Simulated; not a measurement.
# CaGe2Pd2 under changes of volume

One of the cells (18.777 Å³/atom); the others are scaled copies at fixed shape and fractional positions:

```
CELL_PARAMETERS angstrom
-2.15458 2.15458 5.05605
2.15458 -2.15458 5.05605
2.15458 2.15458 -5.05605
ATOMIC_POSITIONS crystal
Pd 0.25000 0.75000 0.50000
Pd 0.75000 0.25000 0.50000
Ge 0.62379 0.62379 0.00000
Ge 0.37621 0.37621 0.00000
Ca 0.00000 0.00000 0.00000
```

The cell is a database's computed one.

- Program: an electronic-structure code
- Functional: PBEsol
- Potentials or basis: built-in PAW
- Cutoff: 420 eV (not typed: the program's choice for these potentials)
- k mesh: 9 × 9 × 9
- Occupations: fermi-dirac, width 0.05 eV
- Spin: no spin polarisation

| volume (Å³/atom) | energy over the lowest point (meV/atom) | pressure (GPa) | largest force (eV/Å) |
| --- | --- | --- | --- |
| 17.650 | ? | ? | ? |
| 18.026 | 2.66 | 2.4 | 0.121 |
| 18.401 | 0.00 | 0.0 | 0.016 |
| 18.777 | 2.55 | -2.1 | 0.142 |
| 19.153 | 9.73 | -4.0 | 0.258 |
| 19.528 | 20.99 | -5.6 | 0.362 |
| 19.904 | 35.89 | -7.1 | 0.457 |

Question: What does the run at 17.650 Å³/atom give?

Answer: Energy over the lowest point 11.21 meV/atom; pressure 5.0 GPa; largest force 0.272 eV/Å.

Worked out: A Birch-Murnaghan fit of order 3 (a polynomial in V^(-2/3)) to the other rows has its minimum at 18.40 Å³/atom with B0 = V·E''(V) = 109 GPa and B' = 4.9 at fixed shape and positions, which overstates the stiffness. It gives 11.23 meV/atom at 17.650 Å³/atom, against the run's 11.21, and -dE/dV = 5.0 GPa, against 5.0.

Energies are extrapolated to zero smearing.

Caveats: the PAW data sets come from PBE, with cores solved anew for the run's functional, which leaves a small shift of forces and pressure.

Run times: 7 timed runs behind this (PBEsol single point; inputs of 5 atoms) took 7.5 to 8.4 s of wall time each (median 8.2 s), on 2 threads of Arm Neoverse V2. Launch command: `dft run input.yaml --threads 2 --pin off --max-ram 5632MiB --backend cpu --events-out ev --progress --plain --runs-dir out`. The hosts were shared, and the program was a development build.
